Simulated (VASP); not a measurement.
# InAs: an input that fails (molecular dynamics with a thermostat)

InAs, F-43m (no. 216), 24 atoms in the cell.

INCAR:
```
GGA = CA
PREC = Normal
ENCUT = 210
EDIFF = 1E-5
NELMIN = 4
NELM = 60
ALGO = Normal
LREAL = Auto
LASPH = T
ISMEAR = 0
SIGMA = 0.05
ISYM = 0
LWAVE = F
LCHARG = F
IBRION = 0
NSW = 120
POTIM = 3.0
TEBEG = 500
TEEND = 500
ISIF = 2
RANDOM_SEED = 269143 0 0
MDALGO = 3
LANGEVIN_GAMMA = 2000 2000
KPAR = 2
NCORE = 4
```

KPOINTS:
```
k-points
0
Monkhorst-Pack
  2 2 1
```

POSCAR:
```
InAs
1.0
    0.0000000000      6.0360000000      6.0360000000
    6.0360000000      0.0000000000      6.0360000000
    9.0540000000      9.0540000000      0.0000000000
In As
12 12
Direct
    0.0000000000      0.0000000000      0.0000000000
    0.0000000000      0.0000000000      0.3333333333
    0.0000000000      0.0000000000      0.6666666667
    0.0000000000      0.5000000000      0.0000000000
    0.0000000000      0.5000000000      0.3333333333
    0.0000000000      0.5000000000      0.6666666667
    0.5000000000      0.0000000000      0.0000000000
    0.5000000000      0.0000000000      0.3333333333
    0.5000000000      0.0000000000      0.6666666667
    0.5000000000      0.5000000000      0.0000000000
    0.5000000000      0.5000000000      0.3333333333
    0.5000000000      0.5000000000      0.6666666667
    0.3750000000      0.3750000000      0.2500000000
    0.3750000000      0.3750000000      0.5833333333
    0.3750000000      0.3750000000      0.9166666667
    0.3750000000      0.8750000000      0.2500000000
    0.3750000000      0.8750000000      0.5833333333
    0.3750000000      0.8750000000      0.9166666667
    0.8750000000      0.3750000000      0.2500000000
    0.8750000000      0.3750000000      0.5833333333
    0.8750000000      0.3750000000      0.9166666667
    0.8750000000      0.8750000000      0.2500000000
    0.8750000000      0.8750000000      0.5833333333
    0.8750000000      0.8750000000      0.9166666667
```

Commands:
```
cat potpaw_LDA.64/In/POTCAR potpaw_LDA.64/As/POTCAR > POTCAR
mpirun -np 8 vasp_std > vasp.out
```

VASP stops with:
```
Error: convergence problem! ---->  I REFUSE TO CONTINUE WITH THIS SICK JOB ... BYE!!! <----
```

Cause: friction far too strong.

Cost: the VASP run behind this (24 atoms in its input) lasted 8.8 s of wall time on 8 MPI ranks of Intel Xeon 6975P-C (Granite Rapids). The host was shared with other jobs.
